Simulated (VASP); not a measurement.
# LiPd (P-6m2) in VASP: optical spectrum with optB86b-vdW

Aim: the optical spectrum of LiPd with optB86b-vdW.

All numbers are computed with VASP 6.6.1; they aren't measurements. Logs are shortened: lines on timing, memory, paths and dates and some standing lists are left out, and cuts for length are marked.

## Step 1: The structure

It takes space group P-6m2 (No. 187, hexagonal). The conventional cell has a = 2.767 Å, b = 2.767 Å, c = 4.131 Å, α = 90.00°, β = 90.00°, γ = 120.00°. Pd (site symmetry -6m2) is surrounded by 6 Li at 2.61 Å and 6 Pd at 2.77 Å. Around Li (site symmetry -6m2) lie 6 Pd at 2.61 Å and 6 Li at 2.77 Å.

## Step 2: Optical spectrum, optB86b-vdW, spin-orbit coupling, no magnetisation

INCAR

```
SYSTEM = LiPd
AGGAC = 0.0 ; ALGO = Normal
BMIX = 3.0 ; CSHIFT = 0.05
EDIFF = 1E-7 ; ENCUT = 520
GGA = MK ; GGA_COMPAT = .FALSE.
ISIF = 2 ; ISMEAR = 1
LASPH = .TRUE. ; LCHARG = .FALSE.
LMAXMIX = 4 ; LOPTICS = .TRUE.
LORBIT = 11 ; LREAL = .FALSE.
LSORBIT = .TRUE. ; LUSE_VDW = .TRUE.
LWAVE = .FALSE. ; MAGMOM = 0 0 0 0 0 0
NBANDS = 37 ; NEDOS = 1000
NELM = 60 ; NELMDL = -8
PARAM1 = 0.1234 ; PARAM2 = 1.0
PREC = Accurate ; SIGMA = 0.1
```

KPOINTS

```
k-points
0
G
  8 8 5
  0 0 0
```

POSCAR

```
LiPd
2.7673
    1.000000000000      0.000000000000      0.000000000000
   -0.500000000000      0.866025403787      0.000000000000
    0.000000000000      0.000000000000      1.492646261699
Pd Li
1 1
Direct
    0.3333333333      0.6666666667      0.5000000000
    0.0000000000      0.0000000000      0.0000000000
```

Potentials or basis: VASP PAW PBE potentials, release 64 (Pd, Li_sv).

Launch:

```console
cat potpaw_PBE.64/Pd/POTCAR potpaw_PBE.64/Li_sv/POTCAR > POTCAR
mpirun -np 1 vasp_ncl > vasp.out
```

OUTCAR:

```text
SYSTEM = LiPd
   EDIFF = 1E-7
   ENCUT = 520
   GGA = MK
   ISIF = 2
   ISMEAR = 1
   LASPH = .TRUE.
   LORBIT = 11
   LREAL = .FALSE.
   LSORBIT = .TRUE.
   NELM = 60
   NELMDL = -8
   PREC = Accurate

 ion  position               nearest neighbor table
   1  0.333  0.667  0.500-   2 2.61   2 2.61   2 2.61   2 2.61   2 2.61   2 2.61
   2  0.000  0.000  0.000-   1 2.61   1 2.61   1 2.61   1 2.61   1 2.61   1 2.61

  LATTYP: Found a hexagonal cell.
 ALAT       =     2.7673000000
 C/A-ratio  =     1.4926462617

  Lattice vectors:

 A1 = (   2.7673000000,   0.0000000000,   0.0000000000)
 A2 = (  -1.3836500000,   2.3965520999,   0.0000000000)
 A3 = (   0.0000000000,   0.0000000000,   4.1306000000)

Analysis of symmetry for initial positions (statically):
=====================================================================
 Subroutine PRICEL returns:
 Original cell was already a primitive cell.

 Routine SETGRP: Setting up the symmetry group for a
 hexagonal supercell.

 Subroutine GETGRP returns: Found 12 space group operations
 (whereof 12 operations were pure point group operations)
 out of a pool of 24 trial point group operations.

The static configuration has the point symmetry D_3h.

Analysis of symmetry for dynamics (positions and initial velocities):
=====================================================================
 Subroutine PRICEL returns:
 Original cell was already a primitive cell.

 Routine SETGRP: Setting up the symmetry group for a
 hexagonal supercell.

 Subroutine GETGRP returns: Found 12 space group operations
 (whereof 12 operations were pure point group operations)
 out of a pool of 24 trial point group operations.

The dynamic configuration has the point symmetry D_3h.

Analysis of structural, dynamic, and magnetic symmetry:
=====================================================================
 Subroutine PRICEL returns:
 Original cell was already a primitive cell.

 Routine SETGRP: Setting up the symmetry group for a
 hexagonal supercell.

 Subroutine GETGRP returns: Found 12 space group operations
 (whereof 12 operations were pure point group operations)
 out of a pool of 24 trial point group operations.

The overall configuration has the point symmetry D_3h.

 Subroutine INISYM returns: Found 12 space group operations
 (whereof 12 operations are pure point group operations),
[... 1088 lines left out ...]
     0.90642    -1.17812    -1.17812    -0.09224     0.00000    -0.00000     0.00000
     1.81284     6.21220     6.21220     9.55968     0.00000    -0.00000    -0.00000
     2.71926    11.46485    11.46485    19.24774     0.00000     0.00000    -0.00000
     3.62568     6.23902     6.23902    25.94898     0.00000    -0.00000     0.00000
     4.53210     2.04186     2.04186    17.04189    -0.00000     0.00000    -0.00000
[... 92 lines left out ...]
    88.82908     0.00000     0.00000    -0.00000     0.00000     0.00000     0.00000
    89.73550     0.00000     0.00000    -0.00000     0.00000     0.00000     0.00000

  frequency dependent      REAL DIELECTRIC FUNCTION (independent particle, no local field effects) current-current
     E(ev)        X           Y           Z          XY          YZ          ZX
  --------------------------------------------------------------------------------------------------------------
     0.00000   -13.66808   -13.66808     9.71034    -0.00000    -0.00000    -0.00000
     0.90642    11.18858    11.18858    11.92659    -0.00000     0.00000    -0.00000
     1.81284    11.90300    11.90300    19.97741     0.00000     0.00000    -0.00000
     2.71926     0.12202     0.12202    27.51395     0.00000     0.00000     0.00000
     3.62568     3.02756     3.02756   -13.79572     0.00000     0.00000     0.00000
     4.53210    -0.30916    -0.30916     1.32728     0.00000    -0.00000     0.00000
[... 92 lines left out ...]
    88.82908     0.95118     0.95118     0.94409     0.00000     0.00000     0.00000
    89.73550     0.95237     0.95237     0.94540     0.00000     0.00000     0.00000

 Spin-Orbit-Coupling matrix elements

 Ion:    1  E_soc:     -0.0656834
 l=   1
     0.0000000    -0.0020260    -0.0027263
    -0.0020260     0.0000000    -0.0020260
    -0.0027263    -0.0020260     0.0000000
 l=   2
     0.0000000    -0.0018289     0.0000000    -0.0018289    -0.0077506
    -0.0018289     0.0000000    -0.0046654    -0.0016665    -0.0018289
     0.0000000    -0.0046654     0.0000000    -0.0046654     0.0000000
    -0.0018289    -0.0016665    -0.0046654     0.0000000    -0.0018289
    -0.0077506    -0.0018289     0.0000000    -0.0018289     0.0000000
 l=   3
     0.0000000     0.0000000     0.0000000     0.0000000     0.0000000     0.0000000     0.0000000
     0.0000000     0.0000000     0.0000000     0.0000000     0.0000000     0.0000000     0.0000000
     0.0000000     0.0000000     0.0000000     0.0000000     0.0000000     0.0000000     0.0000000
     0.0000000     0.0000000     0.0000000     0.0000000     0.0000000     0.0000000     0.0000000
     0.0000000     0.0000000     0.0000000     0.0000000     0.0000000     0.0000000     0.0000000
     0.0000000     0.0000000     0.0000000     0.0000000     0.0000000     0.0000000     0.0000000
     0.0000000     0.0000000     0.0000000     0.0000000     0.0000000     0.0000000     0.0000000

 Ion:    2  E_soc:     -0.0000015
 l=   1
     0.0000000    -0.0000003    -0.0000001
    -0.0000003     0.0000000    -0.0000003
    -0.0000001    -0.0000003     0.0000000
 l=   2
     0.0000000     0.0000000     0.0000000     0.0000000     0.0000000
     0.0000000     0.0000000     0.0000000     0.0000000     0.0000000
     0.0000000     0.0000000     0.0000000     0.0000000     0.0000000
     0.0000000     0.0000000     0.0000000     0.0000000     0.0000000
     0.0000000     0.0000000     0.0000000     0.0000000     0.0000000
 l=   3
     0.0000000     0.0000000     0.0000000     0.0000000     0.0000000     0.0000000     0.0000000
     0.0000000     0.0000000     0.0000000     0.0000000     0.0000000     0.0000000     0.0000000
     0.0000000     0.0000000     0.0000000     0.0000000     0.0000000     0.0000000     0.0000000
     0.0000000     0.0000000     0.0000000     0.0000000     0.0000000     0.0000000     0.0000000
     0.0000000     0.0000000     0.0000000     0.0000000     0.0000000     0.0000000     0.0000000
     0.0000000     0.0000000     0.0000000     0.0000000     0.0000000     0.0000000     0.0000000
     0.0000000     0.0000000     0.0000000     0.0000000     0.0000000     0.0000000     0.0000000

 total charge

# of ion       s       p       d       tot
------------------------------------------
    1        0.538   0.384   8.536   9.457
    2        2.040   0.080   0.000   2.120
--------------------------------------------------
tot          2.578   0.463   8.536  11.577

 magnetization (x)

# of ion       s       p       d       tot
------------------------------------------
    1        0.000   0.000  -0.000  -0.000
    2       -0.000   0.000   0.000  -0.000
--------------------------------------------------
tot         -0.000   0.000  -0.000  -0.000

 magnetization (y)

# of ion       s       p       d       tot
------------------------------------------
    1        0.000   0.000  -0.000  -0.000
    2        0.000   0.000   0.000   0.000
--------------------------------------------------
tot          0.000   0.000  -0.000  -0.000

 magnetization (z)

# of ion       s       p       d       tot
------------------------------------------
    1        0.000  -0.000   0.000   0.000
    2        0.000  -0.000   0.000  -0.000
--------------------------------------------------
tot          0.000  -0.000   0.000   0.000
```

stdout:

```text
POSCAR found type information on POSCAR PdLi
 POSCAR found :  2 types and       2 ions
 scaLAPACK will be used
 -----------------------------------------------------------------------------
|                                                                             |
|                                                                             |
|     You have switched on vdW-DFT.                                           |
|     This routine was written and supplied by Jiri Klimes. We recommend      |
[... 19 lines left out ...]
 FFT: planning ... GRIDC
 FFT: planning ... GRID_SOFT
 FFT: planning ... GRID
 WAVECAR not read
 entering main loop
 optical routines
 imaginary and real dielectric function
 recalculating local potential from charge density
 direction            1
 direction            2
 direction            3
```

It took 2 min on 1 thread of AMD EPYC 9R14 (Zen 4), shared host; peak memory 0.41 GiB.

What came out:

- Free energy: -4.2659 eV
- Valence electrons inside the program's atomic spheres: Pd 9.46; Li 2.12

Dielectric function (mean over the directions given):
| energy (eV) | real part | imaginary part |
| --- | --- | --- |
| 0.27 | 12.43 | -33.15 |
| 0.91 | 11.38 | -0.82 |
| 1.54 | 10.82 | 2.91 |
| 2.27 | 9.66 | 2.54 |
| 2.90 | 1.29 | 13.70 |
| 3.63 | -2.23 | 12.83 |
| 4.26 | -1.67 | 3.94 |
| 4.99 | 0.92 | 3.14 |
| 5.62 | -0.62 | 1.96 |
| 6.34 | 0.56 | 4.41 |
| 6.98 | 0.52 | 0.49 |
| 7.70 | 0.53 | 0.66 |
| 8.34 | 1.03 | 4.12 |
| 9.06 | 1.20 | 1.13 |
| 9.70 | 1.08 | 1.26 |
| 10.42 | 0.62 | 1.46 |
| 11.06 | 0.72 | 0.87 |
| 11.78 | 1.02 | 1.85 |
| 12.42 | 0.98 | 1.28 |
| 13.14 | 0.81 | 1.72 |
| 13.78 | 1.00 | 0.94 |
| 14.50 | 1.35 | 1.48 |
| 15.14 | 0.63 | 1.23 |
| 15.86 | 1.18 | 1.12 |
| 16.50 | 0.93 | 0.62 |
| 17.22 | 1.04 | 1.07 |
| 17.86 | 0.98 | 1.70 |
| 18.58 | 0.12 | 1.00 |
| 19.22 | 0.79 | 1.11 |
| 19.94 | 0.16 | 1.60 |

Caveat: spectra need much finer meshes, so this one isn't converged; independent-particle spectra lack excitons.
